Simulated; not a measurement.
What does the program print for the nuclei with this input?

The cell is a computed structure from the Materials Project (it need not be an observed phase).

```yaml
crystal:
  lattice:
    - [5.189052042, 0.0, 0.0]
    - [0.0, 6.67148219, 0.0]
    - [-0.0053956022, 0.0, 9.0022458255]
  atoms:
    - { symbol: Na, position: [0.23864993, 0.00362695, 0.77850845] }
    - { symbol: Na, position: [0.23864993, 0.49637305, 0.77850845] }
    - { symbol: Na, position: [0.76135007, 0.99637305, 0.22149155] }
    - { symbol: Na, position: [0.76135007, 0.50362695, 0.22149155] }
    - { symbol: Sc, position: [0.78763748, 0.75, 0.63928785] }
    - { symbol: Sc, position: [0.21236252, 0.25, 0.36071215] }
    - { symbol: P, position: [0.7090138, 0.25, 0.57609412] }
    - { symbol: P, position: [0.2909862, 0.75, 0.42390588] }
    - { symbol: C, position: [0.72809163, 0.75, 0.92235264] }
    - { symbol: C, position: [0.27190837, 0.25, 0.07764736] }
    - { symbol: O, position: [0.30944896, 0.25, 0.94053036] }
    - { symbol: O, position: [0.95599434, 0.75, 0.86093705] }
    - { symbol: O, position: [0.5376684, 0.75, 0.82503484] }
    - { symbol: O, position: [0.80070309, 0.43792485, 0.65711442] }
    - { symbol: O, position: [0.80070309, 0.06207515, 0.65711442] }
    - { symbol: O, position: [0.18096994, 0.75, 0.58361876] }
    - { symbol: O, position: [0.41075735, 0.25, 0.56484086] }
    - { symbol: O, position: [0.58924265, 0.75, 0.43515914] }
    - { symbol: O, position: [0.81903006, 0.25, 0.41638124] }
    - { symbol: O, position: [0.19929691, 0.93792485, 0.34288558] }
    - { symbol: O, position: [0.19929691, 0.56207515, 0.34288558] }
    - { symbol: O, position: [0.4623316, 0.25, 0.17496516] }
    - { symbol: O, position: [0.04400566, 0.25, 0.13906295] }
    - { symbol: O, position: [0.69055104, 0.75, 0.05946964] }
kpoints:
  mp_grid: { grid: [4, 3, 3] }
scf:
  occupations: { method: fermi_dirac, width: 0.02 }
hamiltonian:
  xc: pbe
  pseudopotentials: { kind: paw }
output:
  forces: true
  stress: true
  populations: true
  efg:
    quadrupole_moments_barn: { Na: 0.104, Sc: -0.22, O: -0.02558 }
    contact_densities: true
```

```sh
dft run input.yaml --threads 1 --pin off --max-ram 2560MiB --backend cpu --events-out ev --progress --plain --runs-dir out
```

Of the output, the block on the nuclei alone is shown; the set-up, the SCF iterations, energies, forces and stress are cut. One atom of each set with nearly equal values is shown.

```
--- PAW observables at the nuclei: V_zz in 10²¹ V/m², potentials from the cell's mean, atoms counted from 1 ---
  atom   1  Na V_zz =    -0.968715   η = 0.6249   by run symmetry: allowed   C_q = -2.4360 MHz
            electrostatic potential = -977.506451 V   contact ρ = 5904.165349 e/Å³
  atom   5  Sc V_zz =    +1.820763   η = 0.4493   by run symmetry: allowed   C_q = -9.6857 MHz
            electrostatic potential = -2364.145337 V   contact ρ = 48558.690979 e/Å³
  atom   7  P  V_zz =    -1.246726   η = 0.2695   by run symmetry: allowed
            electrostatic potential = -1487.712521 V   contact ρ = 16007.426057 e/Å³
  atom   9  C  V_zz =    +2.570142   η = 0.3477   by run symmetry: allowed
            electrostatic potential = -408.011052 V   contact ρ = 867.247271 e/Å³
  atom  11  O  V_zz =   -12.704008   η = 0.7106   by run symmetry: allowed   C_q = +7.8577 MHz
            electrostatic potential = -619.451688 V   contact ρ = 2156.151991 e/Å³
  atom  12  O  V_zz =   +11.043544   η = 0.6474   by run symmetry: allowed   C_q = -6.8307 MHz
            electrostatic potential = -619.183036 V   contact ρ = 2156.616655 e/Å³
  atom  13  O  V_zz =   +11.200337   η = 0.4982   by run symmetry: allowed   C_q = -6.9277 MHz
            electrostatic potential = -619.056050 V   contact ρ = 2156.569620 e/Å³
  atom  14  O  V_zz =    +8.474213   η = 0.1726   by run symmetry: allowed   C_q = -5.2415 MHz
            electrostatic potential = -619.223402 V   contact ρ = 2155.843309 e/Å³
  atom  16  O  V_zz =    +8.284941   η = 0.2834   by run symmetry: allowed   C_q = -5.1244 MHz
            electrostatic potential = -619.073357 V   contact ρ = 2155.890999 e/Å³
  atom  17  O  V_zz =    +8.126532   η = 0.2300   by run symmetry: allowed   C_q = -5.0264 MHz
            electrostatic potential = -618.959411 V   contact ρ = 2156.128853 e/Å³
```

Hardware: 1 thread of Intel Xeon Platinum 8175M CPU @ 2.50GHz (Skylake/Cascade Lake) (x86_64; 16 cores open to the job, memory cap 2.5 GiB, no GPU), a shared host with a load of 0.5 a core. Wall time 47 s, CPU time 47 s, peak memory 0.87 GiB.

The largest force is 0.8 eV/Å, so the atoms aren't at the calculated equilibrium and relaxing them would move these values.
